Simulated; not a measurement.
Input for the program (plane-wave DFT, PAW):

```yaml
crystal:
  lattice:
    - [5.2051202816, 0.0, 0.0]
    - [0.0, 3.4089128594, 0.0]
    - [0.0, 0.0, 5.6753583289]
  atoms:
    - { symbol: Si, position: [0.3212470394, 0.75, 0.0840781295] }
    - { symbol: Si, position: [0.1787529606, 0.25, 0.5840781295] }
    - { symbol: Si, position: [0.8212470394, 0.75, 0.4159218705] }
    - { symbol: Si, position: [0.6787529606, 0.25, 0.9159218705] }
    - { symbol: Ni, position: [0.0082175806, 0.25, 0.1884869325] }
    - { symbol: Ni, position: [0.4917824194, 0.75, 0.6884869325] }
    - { symbol: Ni, position: [0.5082175806, 0.25, 0.3115130675] }
    - { symbol: Ni, position: [0.9917824194, 0.75, 0.8115130675] }
basis:
  ecutwfc: 420
kpoints:
  mp_grid: { grid: [8, 10, 6] }
hamiltonian:
  xc: pbe
scf:
  occupations: { method: gaussian, width: 0.1 }
output:
  forces: true
  stress: true
  eigenvalues: true
  write_density: true
  write_potential: true
  elf: true
  volumetric_format: npy
relax:
  adjacent_minimum: "off"
  f_tol: 0.01
  max_steps: 30
  cell: { stress_tol: 0.1, fix: [volume] }
```

Launched with
```bash
dft run input.yaml --threads 2 --pin off --max-ram 5120MiB --backend cpu --events-out ev --progress --plain --runs-dir out
```

Theory: DFT PBE, scalar-relativistic, plane waves, PAW.

From the run's log, abridged (final results; tables in files aren't shown):

```
SCF 4 converged in 8 iterations: F = -25906.118984 eV  dr2 = 4.06e-14
SCF converged after 8 iterations
Free energy (F): -25906.118984 eV
Harris-Foulkes:  -25906.118984 eV  (|F-HF|=3.64e-12)
Internal energy: -25906.110200 eV  (E = F + TS)
E sigma→0 (E₀):  -25906.114592 eV
Entropy (-TS):   -0.008784 eV (-1.098 meV/atom)
Fermi energy:    14.005471 eV
--- Per-component energies (eV) ---
  E_band       = -1355.344181
  E_kinetic    = 1304.037106
  E_local      = -18056.145144  (includes V_loc(G=0)·N_el)
  E_nonlocal   = 2637.231601
  E_hartree    = 7752.433111
  E_xc         = -566.485413
  E_vxc        = -633.358213  (∫ρ·V_xc dr)
  E_paw        = -8569.514336  (= ΣΔE_a)
  E_vpaw       = -2111.977889  (= ΣTr[D̂ρ^β])
  E_aug_tail   = 0.002127  (compensation charges beyond the density's cutoff)
  E_ewald      = -10407.669252
  E_smearing   = -0.008784  (= −TS)
--- Forces (eV/Å), atoms counted from 1 ---
  atom   1  Si    -0.00205324     0.00000000    -0.00289973
  atom   2  Si     0.00205324     0.00000000    -0.00289973
  atom   3  Si    -0.00205324     0.00000000     0.00289973
  atom   4  Si     0.00205324     0.00000000     0.00289973
  atom   5  Ni    -0.00046140     0.00000000    -0.00131727
  atom   6  Ni     0.00046140     0.00000000    -0.00131727
  atom   7  Ni    -0.00046140     0.00000000     0.00131727
  atom   8  Ni     0.00046140     0.00000000     0.00131727
--- Stress (GPa, compression-positive) ---
       -4.576235       0.000000       0.000000
        0.000000      -4.554149       0.000000
        0.000000       0.000000      -4.588592
  P = ⅓ Tr σ = -4.5730 GPa (-45.730 kbar)
--- Band table (eV; the first three rows and the last of 120) ---
  k-point 0: bands = ["-89.8181", "-89.8153", "-89.8142", "-89.8115", "-50.2760", "-50.2723", "-50.2568", "-50.2511", "-50.2168", "-50.2162", "-50.1956", "-50.1910", "-50.1833", "-50.1787", "-50.1746", "-50.1720", "1.3019", "4.5448", "5.8053", "6.3525", "7.6696", "8.1374", "9.8253", "10.1678", "10.2614", "10.2882", "10.3396", "10.3431", "10.5461", "10.8541", "11.0121", "11.1565", "11.3397", "11.4821", "11.7311", "11.7606", "11.8728", "11.9590", "11.9923", "12.1531", "12.1743", "12.8774", "12.9401", "13.0957", "14.6151", "15.1519", "17.2860", "17.7414", "17.9990", "18.4170", "18.6872", "19.8455", "20.2224"]
  k-point 1: bands = ["-89.8179", "-89.8158", "-89.8137", "-89.8116", "-50.2758", "-50.2726", "-50.2564", "-50.2515", "-50.2167", "-50.2162", "-50.1953", "-50.1915", "-50.1828", "-50.1790", "-50.1744", "-50.1722", "1.4238", "4.0058", "6.1760", "6.4091", "7.5849", "8.5213", "9.4327", "10.1151", "10.1796", "10.2081", "10.2870", "10.5550", "10.5773", "10.9041", "11.0219", "11.1076", "11.4196", "11.5442", "11.7000", "11.7057", "11.7211", "11.9355", "11.9405", "12.1423", "12.3889", "12.7332", "13.1061", "13.3225", "14.8020", "15.4825", "16.7207", "17.7693", "18.0660", "18.1645", "18.3105", "19.8408", "20.3783"]
  k-point 2: bands = ["-89.8176", "-89.8165", "-89.8130", "-89.8119", "-50.2751", "-50.2732", "-50.2554", "-50.2525", "-50.2167", "-50.2164", "-50.1947", "-50.1925", "-50.1818", "-50.1796", "-50.1739", "-50.1726", "1.7852", "3.1429", "6.5630", "6.6451", "7.4908", "8.5835", "9.2774", "9.9667", "10.2269", "10.3077", "10.3475", "10.5625", "10.7767", "11.0209", "11.0328", "11.0951", "11.3075", "11.3531", "11.5489", "11.5582", "11.7444", "11.9733", "12.1033", "12.1121", "12.4580", "12.6316", "13.2347", "14.0535", "14.6773", "15.8326", "16.2538", "17.2055", "17.9303", "18.2600", "18.8114", "19.7807", "20.1426"]
  k-point 119: bands = ["-89.8147", "-89.8147", "-89.8147", "-89.8147", "-50.2651", "-50.2651", "-50.2651", "-50.2651", "-50.1955", "-50.1955", "-50.1955", "-50.1955", "-50.1878", "-50.1878", "-50.1878", "-50.1878", "5.5617", "5.5617", "5.5617", "5.5617", "7.7119", "7.7119", "7.7119", "7.7119", "10.4751", "10.4751", "10.4751", "10.4751", "10.8555", "10.8555", "10.8555", "10.8555", "11.5490", "11.5490", "11.5490", "11.5490", "11.9367", "11.9367", "11.9367", "11.9367", "12.2093", "12.2093", "12.2093", "12.2093", "16.3848", "16.3848", "16.3848", "16.3848", "17.3728", "17.3728", "17.3728", "17.3728", "19.8294"]
--- Relaxed structure (3 steps of the walk, 3 accepted, 1 SCFs on fresh bases) ---
  F+E_penalty+E_count = -25906.11898365 eV   max|allowed force component| = 2.900e-3 eV/Å   (the final SCF, on the basis selected at the relaxed cell)
  cell:  # Å, volume = 100.7024 Å³
    - [5.20234352, 0.0, 0.0]
    - [0.0, 3.40149312, 0.0]
    - [0.0, 0.0, 5.69077393]
  atoms:
    - { symbol: Si, position: [0.31981643, 0.74999999, 0.08309927] }
    - { symbol: Si, position: [0.18018356, 0.24999999, 0.58309927] }
    - { symbol: Si, position: [0.81981643, 0.74999999, 0.41690072] }
    - { symbol: Si, position: [0.68018356, 0.24999999, 0.91690072] }
    - { symbol: Ni, position: [0.00700846, 0.24999999, 0.19003668] }
    - { symbol: Ni, position: [0.49299153, 0.74999999, 0.69003668] }
    - { symbol: Ni, position: [0.50700846, 0.24999999, 0.30996331] }
    - { symbol: Ni, position: [0.99299153, 0.74999999, 0.80996331] }
```

The relaxation met its thresholds.

The run took 64 s on 2 threads of Intel(R) Xeon(R) Platinum 8488C (Sapphire Rapids), with other jobs on the host, peak memory 0.79 GiB.